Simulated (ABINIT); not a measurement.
# AlP (F-43m) in ABINIT: a series of runs

One crystal, AlP, is run at these levels: PBE0, B3LYP; tasks: single point.

Everything below comes from runs of ABINIT 10.8.3 (patched build). Logs are shortened: lines on timing, memory, paths and dates and some standing lists are left out, and cuts for length are marked. The log counts tension as positive stress, the text compression.

**Experimental background.**

A printed reference work, data compilation reports, for a bulk crystal of AlP at 4.2 K: band gap 2.505 eV (indirect).

The results are compared with them further down.

## (1) The crystal as given

Symmetry: F-43m, No. 216, cubic system. Conventional cell: a = 5.451 Å, b = 5.451 Å, c = 5.451 Å, α = 90.00°, β = 90.00°, γ = 90.00°. Around P (site symmetry -43m) lie 4 Al at 2.36 Å. Al (site symmetry -43m) is surrounded by 4 P at 2.36 Å.

## (2) Single point, PBE0

The input, run.abi:

```
pp_dirpath "./"
pseudos "15_P_5_1.8_1.9_pbe_n_v1.0.psp8, 13_Al_3_1.9_1.9_pbe_n_v1.0.psp8"

acell 3*1.0
rprim
     0.0000000000     5.1504485527     5.1504485527
     5.1504485527     0.0000000000     5.1504485527
     5.1504485527     5.1504485527     0.0000000000
ntypat 2
znucl 15 13
natom 2
typat 1 2
xred
     0.7500000000     0.7500000000     0.7500000000
     0.0000000000     0.0000000000     0.0000000000

ecut 380.959407 eV

kptopt 1
ngkpt 8 8 8
nshiftk 1
shiftk 0.0 0.0 0.0

ixc 41
fockdownsampling 2 2 2

nband 16
occopt 1

nstep 60
diemac 6.0
toldfe 1.0e-7

iomode 3
prtwf 0
prtden 0
prteig 0
prtebands 0
```

Potentials or basis: SPMS NC PBE v1.0.

Command:

```console
> mpirun --bind-to none -np 4 abinit run.abi > log 2>&1
```

run.abo:

```text
.Version 10.8.3 of ABINIT
 Symmetries : space group F-4 3 m (#216); Bravais cF (face-center cubic)
================================================================================
 Values of the parameters that define the memory need of the present run
     intxc =       0    ionmov =       0      iscf =       7    lmnmax =       6
     lnmax =       6     mgfft =      27  mpssoang =       3    mqgrid =    3001
     natom =       2  nloc_mem =       1    nspden =       1   nspinor =       1
    nsppol =       1      nsym =      24    n1xccc =    2501    ntypat =       2
    occopt =       1   xclevel =       2
       mpw =         701          nfft =       19683          nkpt =          29
================================================================================
================================================================================

--------------------------------------------------------------------------------
------------- Echo of variables that govern the present computation ------------
--------------------------------------------------------------------------------
 -outvars: echo values of preprocessed input variables --------
            acell      1.0000000000E+00  1.0000000000E+00  1.0000000000E+00 Bohr
              amu      3.09737620E+01  2.69815390E+01
           diemac      6.00000000E+00
             ecut      1.40000000E+01 Hartree
 fockdownsampling           2       2       2
              ixc          41
                       outvar_i_n : Printing only first  50 k-points.
         kptrlatt        8    0    0      0    8    0      0    0    8
          kptrlen      5.82706736E+01
            natom           2
            nband          16
          nbandhf           4
            ngfft          27      27      27
             nkpt          29
           nkpthf          64
            nstep          60
             nsym          24
           ntypat           2
        optforces           0
        optstress           0
           prtden           0
        prtebands           0
           prteig           0
            prtwf           0
            rprim      0.0000000000E+00  5.1504485527E+00  5.1504485527E+00
                       5.1504485527E+00  0.0000000000E+00  5.1504485527E+00
                       5.1504485527E+00  5.1504485527E+00  0.0000000000E+00
          spgroup         216
           toldfe      1.00000000E-07 Hartree
            typat      1  2
          usefock           1
           xangst      4.0882499973E+00  4.0882499973E+00  4.0882499973E+00
                       0.0000000000E+00  0.0000000000E+00  0.0000000000E+00
            xcart      7.7256728290E+00  7.7256728290E+00  7.7256728290E+00
                       0.0000000000E+00  0.0000000000E+00  0.0000000000E+00
             xred      7.5000000000E-01  7.5000000000E-01  7.5000000000E-01
                       0.0000000000E+00  0.0000000000E+00  0.0000000000E+00
            znucl       15.00000   13.00000

================================================================================

 chkinp: Checking input parameters for consistency.

================================================================================
== DATASET  1 ==================================================================

[... 76 lines left out ...]
- [  0.0000000,   5.1504486,   5.1504486, ]
- [  5.1504486,   0.0000000,   5.1504486, ]
- [  5.1504486,   5.1504486,   0.0000000, ]
lattice_lengths: [   7.28383,    7.28383,    7.28383, ]
lattice_angles: [ 60.000,  60.000,  60.000, ] # degrees, (23, 13, 12)
lattice_volume:   2.7325314E+02
convergence: {deltae: -1.431E-08, res2:  3.161E-12, residm:  6.125E-06, diffor:  0.000E+00, }
etotal    :  -9.28730508E+00
entropy   :   0.00000000E+00
fermie    :   8.43574960E-02
cartesian_stress_tensor: null
pressure_GPa: null
xred      :
- [  7.5000E-01,   7.5000E-01,   7.5000E-01,  P]
- [  0.0000E+00,   0.0000E+00,   0.0000E+00, Al]
cartesian_forces: null
force_length_stats: {min: null, max: null, mean: null, }
...

 Integrated electronic density in atomic spheres:
 ------------------------------------------------
 Atom  Sphere_radius  Integrated_density
    1        2.00000          2.84001538
    2        2.00000          0.87417425
================================================================================

 ----iterations are completed or convergence reached----

 Mean square residual over all n,k,spin=   28.552E-09; max=  61.245E-07
 reduced coordinates (array xred) for    2 atoms
       0.750000000000      0.750000000000      0.750000000000
       0.000000000000      0.000000000000      0.000000000000

 cartesian coordinates (angstrom) at end:
    1      4.08824999725225     4.08824999725225     4.08824999725225
    2      0.00000000000000     0.00000000000000     0.00000000000000
 length scales=  1.000000000000  1.000000000000  1.000000000000 bohr
              =  0.529177210544  0.529177210544  0.529177210544 angstroms
 Fermi (or HOMO) energy (hartree) =   0.08436   Average Vxc (hartree)=  -0.26716
 Eigenvalues (hartree) for nkpt=  29  k points:
 kpt#   1, nband= 16, wtk=  0.00195, kpt=  0.0000  0.0000  0.0000 (reduced coord)
  -0.38730    0.08436    0.08436    0.08436    0.26934    0.31443    0.31443    0.31443
   0.48149    0.48149    0.53013    0.60743    0.60743    0.60743    0.74561    1.05419
 prteigrs : prtvol=0 or 1, do not print more k-points.

--- !EnergyTerms
iteration_state     : {dtset: 1, }
comment             : Components of total free energy in Hartree
kinetic             :  3.40798672514725E+00
hartree             :  9.26722706763870E-01
xc                  : -2.59541629888856E+00
Ewald energy        : -8.73435525952292E+00
psp_core            :  5.64727986806896E-01
local_psp           : -3.57819013971146E+00
non_local_psp+x     :  7.21219203631426E-01
total_energy        : -9.28730507577350E+00
...

--- !EnergyTermsDC
iteration_state     : {dtset: 1, }
comment             : '"Double-counting" decomposition of free energy'
band_energy         : -7.72679694993239E-01
Ewald energy        : -8.73435525952292E+00
psp_core            :  5.64727986806896E-01
xc_dc               : -3.44998091020888E-01
total_energy_dc     : -9.28730505873015E+00
...

== END DATASET(S) ==============================================================
================================================================================

 -outvars: echo values of variables after computation  --------
            acell      1.0000000000E+00  1.0000000000E+00  1.0000000000E+00 Bohr
           etotal     -9.2873050758E+00
            fcart      9.9999999999E+99  9.9999999999E+99  9.9999999999E+99
                       9.9999999999E+99  9.9999999999E+99  9.9999999999E+99
            rprim      0.0000000000E+00  5.1504485527E+00  5.1504485527E+00
                       5.1504485527E+00  0.0000000000E+00  5.1504485527E+00
                       5.1504485527E+00  5.1504485527E+00  0.0000000000E+00
           strten      9.9999999999E+99  9.9999999999E+99  9.9999999999E+99
                       9.9999999999E+99  9.9999999999E+99  9.9999999999E+99
           xangst      4.0882499973E+00  4.0882499973E+00  4.0882499973E+00
                       0.0000000000E+00  0.0000000000E+00  0.0000000000E+00
             xred      7.5000000000E-01  7.5000000000E-01  7.5000000000E-01
                       0.0000000000E+00  0.0000000000E+00  0.0000000000E+00
 Calculation completed.
```

Wall time 17 min (4 MPI ranks of Arm Neoverse V2, shared host); peak memory 0.28 GiB.

Results:

| Property | Result |
| --- | --- |
| Free energy | -252.7204 eV |
| Band gap on the k mesh | 3.00 eV, indirect (least direct gap 5.03 eV) |
| Valence electrons inside the program's atomic spheres | P 2.84; Al 0.87 |

Levels at points of the mesh, in eV from the valence-band top:
```
           k point  band 1  band 2  band 3  band 4  band 5  band 6  band 7  band 8  band 9
(0.00, 0.00, 0.00)  -12.83    0.00    0.00    0.00    5.03    6.26    6.26    6.26   10.81
(0.50, 0.00, 0.00)  -10.95   -6.16   -0.86   -0.86    4.43    6.52    6.52   10.07   13.70
(0.50, 0.50, 0.00)  -10.20   -5.91   -2.35   -2.35    3.00    3.99   13.24   13.24   14.25
```

Caveat: the potentials were made for another functional, which shifts forces and pressure.

## (3) Single point, PBE0

run.abi: that of step 2 with these lines changed.

```diff
@@ -1,3 +1,3 @@
 pp_dirpath "./"
-pseudos "15_P_5_1.8_1.9_pbe_n_v1.0.psp8, 13_Al_3_1.9_1.9_pbe_n_v1.0.psp8"
+pseudos "P.upf, Al.upf"
 
@@ -16,3 +16,3 @@
 
-ecut 380.959407 eV
+ecut 435.382180 eV
 
@@ -26,3 +26,3 @@
 
-nband 16
+nband 6
 occopt 1
@@ -38 +38,2 @@
 prtebands 0
+enunit 1
```

Potentials or basis: PseudoDojo NC SR PBE v0.4.1 standard.

Command:

```console
> mpirun --bind-to none -np 4 abinit run.abi > log 2>&1
```

run.abo:

```text
.Version 10.8.3 of ABINIT
 Symmetries : space group F-4 3 m (#216); Bravais cF (face-center cubic)
================================================================================
 Values of the parameters that define the memory need of the present run
     intxc =       0    ionmov =       0      iscf =       7    lmnmax =       6
     lnmax =       6     mgfft =      30  mpssoang =       3    mqgrid =    3001
     natom =       2  nloc_mem =       1    nspden =       1   nspinor =       1
    nsppol =       1      nsym =      24    n1xccc =    2501    ntypat =       2
    occopt =       1   xclevel =       2
       mpw =         869          nfft =       27000          nkpt =          29
================================================================================
================================================================================

--------------------------------------------------------------------------------
------------- Echo of variables that govern the present computation ------------
--------------------------------------------------------------------------------
 -outvars: echo values of preprocessed input variables --------
            acell      1.0000000000E+00  1.0000000000E+00  1.0000000000E+00 Bohr
              amu      3.09737620E+01  2.69815390E+01
           diemac      6.00000000E+00
             ecut      1.60000000E+01 Hartree
           enunit           1
 fockdownsampling           2       2       2
              ixc          41
                       outvar_i_n : Printing only first  50 k-points.
         kptrlatt        8    0    0      0    8    0      0    0    8
          kptrlen      5.82706736E+01
            natom           2
            nband           6
          nbandhf           4
            ngfft          30      30      30
             nkpt          29
           nkpthf          64
            nstep          60
             nsym          24
           ntypat           2
        optforces           0
        optstress           0
           prtden           0
        prtebands           0
           prteig           0
            prtwf           0
            rprim      0.0000000000E+00  5.1504485527E+00  5.1504485527E+00
                       5.1504485527E+00  0.0000000000E+00  5.1504485527E+00
                       5.1504485527E+00  5.1504485527E+00  0.0000000000E+00
          spgroup         216
           toldfe      1.00000000E-07 Hartree
            typat      1  2
          usefock           1
           xangst      4.0882499973E+00  4.0882499973E+00  4.0882499973E+00
                       0.0000000000E+00  0.0000000000E+00  0.0000000000E+00
[... 104 lines left out ...]
- [  0.0000E+00,   0.0000E+00,   0.0000E+00, Al]
cartesian_forces: null
force_length_stats: {min: null, max: null, mean: null, }
...

 Integrated electronic density in atomic spheres:
 ------------------------------------------------
 Atom  Sphere_radius  Integrated_density
    1        2.00000          2.85545082
    2        2.00000          0.90860789
================================================================================

 ----iterations are completed or convergence reached----

 Mean square residual over all n,k,spin=   25.214E-09; max=  27.139E-07
 reduced coordinates (array xred) for    2 atoms
       0.750000000000      0.750000000000      0.750000000000
       0.000000000000      0.000000000000      0.000000000000

 cartesian coordinates (angstrom) at end:
    1      4.08824999725225     4.08824999725225     4.08824999725225
    2      0.00000000000000     0.00000000000000     0.00000000000000
 length scales=  1.000000000000  1.000000000000  1.000000000000 bohr
              =  0.529177210544  0.529177210544  0.529177210544 angstroms
 Fermi (or HOMO) energy (eV) =   3.00483   Average Vxc (eV)=  -7.26835
 Eigenvalues (   eV  ) for nkpt=  29  k points:
 kpt#   1, nband=  6, wtk=  0.00195, kpt=  0.0000  0.0000  0.0000 (reduced coord)
  -9.83029    3.00482    3.00482    3.00483    8.03002    9.25862
 prteigrs : prtvol=0 or 1, do not print more k-points.

--- !EnergyTerms
iteration_state     : {dtset: 1, }
comment             : Components of total free energy in Hartree
kinetic             :  3.40437237766752E+00
hartree             :  9.27084040483218E-01
xc                  : -2.60307629660545E+00
Ewald energy        : -8.73435525952292E+00
psp_core            :  3.55436275933657E-01
local_psp           : -3.48607015469761E+00
non_local_psp+x     :  8.41266251197738E-01
total_energy        : -9.29534276554385E+00
...

--- !EnergyTermsDC
iteration_state     : {dtset: 1, }
comment             : '"Double-counting" decomposition of free energy'
band_energy         : -5.64185658525344E-01
Ewald energy        : -8.73435525952292E+00
psp_core            :  3.55436275933657E-01
xc_dc               : -3.52637865413909E-01
total_energy_dc     : -9.29574250752852E+00
...

== END DATASET(S) ==============================================================
================================================================================

 -outvars: echo values of variables after computation  --------
            acell      1.0000000000E+00  1.0000000000E+00  1.0000000000E+00 Bohr
           etotal     -9.2953427655E+00
            fcart      9.9999999999E+99  9.9999999999E+99  9.9999999999E+99
                       9.9999999999E+99  9.9999999999E+99  9.9999999999E+99
            rprim      0.0000000000E+00  5.1504485527E+00  5.1504485527E+00
                       5.1504485527E+00  0.0000000000E+00  5.1504485527E+00
                       5.1504485527E+00  5.1504485527E+00  0.0000000000E+00
           strten      9.9999999999E+99  9.9999999999E+99  9.9999999999E+99
                       9.9999999999E+99  9.9999999999E+99  9.9999999999E+99
           xangst      4.0882499973E+00  4.0882499973E+00  4.0882499973E+00
                       0.0000000000E+00  0.0000000000E+00  0.0000000000E+00
             xred      7.5000000000E-01  7.5000000000E-01  7.5000000000E-01
                       0.0000000000E+00  0.0000000000E+00  0.0000000000E+00
 Calculation completed.
```

It took 8.9 min on 4 MPI ranks of Arm Neoverse V2, shared host; peak memory 0.28 GiB.

What came out:

| Quantity | Value |
| --- | --- |
| Free energy | -252.9392 eV |
| Band gap on the k mesh | 3.00 eV, indirect (least direct gap 5.03 eV) |
| Valence electrons inside the program's atomic spheres | P 2.86; Al 0.91 |

Levels at points of the mesh, in eV from the valence-band top:
| k point | band 1 | band 2 | band 3 | band 4 | band 5 | band 6 |
| --- | --- | --- | --- | --- | --- | --- |
| (0.00, 0.00, 0.00) | -12.84 | 0.00 | 0.00 | 0.00 | 5.03 | 6.25 |
| (0.50, 0.00, 0.00) | -10.95 | -6.16 | -0.86 | -0.86 | 4.43 | 6.51 |
| (0.50, 0.50, 0.00) | -10.20 | -5.91 | -2.35 | -2.35 | 3.00 | 3.99 |

Caveat: the potentials were made for another functional, which shifts forces and pressure.

## (4) Single point, B3LYP

run.abi: that of step 3 with these lines changed.

```diff
@@ -1,3 +1,3 @@
 pp_dirpath "./"
-pseudos "P.upf, Al.upf"
+pseudos "15_P_5_1.8_1.9_pbe_n_v1.0.psp8, 13_Al_3_1.9_1.9_pbe_n_v1.0.psp8"
 
@@ -16,3 +16,3 @@
 
-ecut 435.382180 eV
+ecut 14.0
 
@@ -23,10 +23,10 @@
 
-ixc 41
+ixc -402
 fockdownsampling 2 2 2
 
-nband 6
-occopt 1
+nband 8
+occopt 3
+tsmear 0.00183747
 
 nstep 60
-diemac 6.0
 toldfe 1.0e-7
```

Potentials or basis: SPMS NC PBE v1.0.

Command:

```console
> mpirun --bind-to none -np 4 abinit run.abi > log 2>&1
```

Run time: 5.8 min. Hardware: 4 MPI ranks of Arm Neoverse V2, shared host; peak memory 0.28 GiB.

It converged, with:

- Free energy: -251.9174 eV
- Band gap on the k mesh: 3.07 eV, indirect (least direct gap 4.90 eV)
- Valence electrons inside the program's atomic spheres: P 2.89; Al 0.88

Levels at points of the mesh, in eV from the valence-band top:
| k point | band 1 | band 2 | band 3 | band 4 | band 5 | band 6 | band 7 | band 8 |
| --- | --- | --- | --- | --- | --- | --- | --- | --- |
| (0.00, 0.00, 0.00) | -12.50 | 0.00 | 0.00 | 0.00 | 4.90 | 6.12 | 6.12 | 6.12 |
| (0.50, 0.00, 0.00) | -10.71 | -5.89 | -0.82 | -0.82 | 4.32 | 6.42 | 6.42 | 10.12 |
| (0.50, 0.50, 0.00) | -10.00 | -5.68 | -2.23 | -2.23 | 3.07 | 3.95 | 13.06 | 13.06 |

Caveat: the potentials were made for another functional, which shifts forces and pressure.

## (5) The runs side by side

```csv
level,potentials or basis,cutoff (eV),smearing,other keys,gap on the mesh (eV)
PBE0,SPMS NC PBE v1.0,381,fixed,nband = 16,3.00
PBE0,PseudoDojo NC SR PBE v0.4.1 standard,435,fixed,-,3.00
B3LYP,SPMS NC PBE v1.0,381,fermi-dirac 0.05 eV,-,3.07
```

Alike in all rows: task single point; no spin polarisation; cell as given; k mesh 8 × 8 × 8.

Caveats: the potentials were made for another functional, which shifts forces and pressure.

Absolute energies hang on the potentials; compare differences alone.

## (6) Against experiment

Step 3. Against the measured gap of AlP, 2.505 eV (indirect; 4.2 K; a printed reference work, data compilation), the calculated 3.00 eV is off by +0.49 eV. The value is that of PBE0 on a finite k mesh, which can miss the band edges, without temperature or zero-point motion.

Step 4. Against the measured gap of AlP, 2.505 eV (indirect; 4.2 K; a printed reference work, data compilation), the calculated 3.07 eV is off by +0.56 eV. The value is that of B3LYP on a finite k mesh, which can miss the band edges, without temperature or zero-point motion.
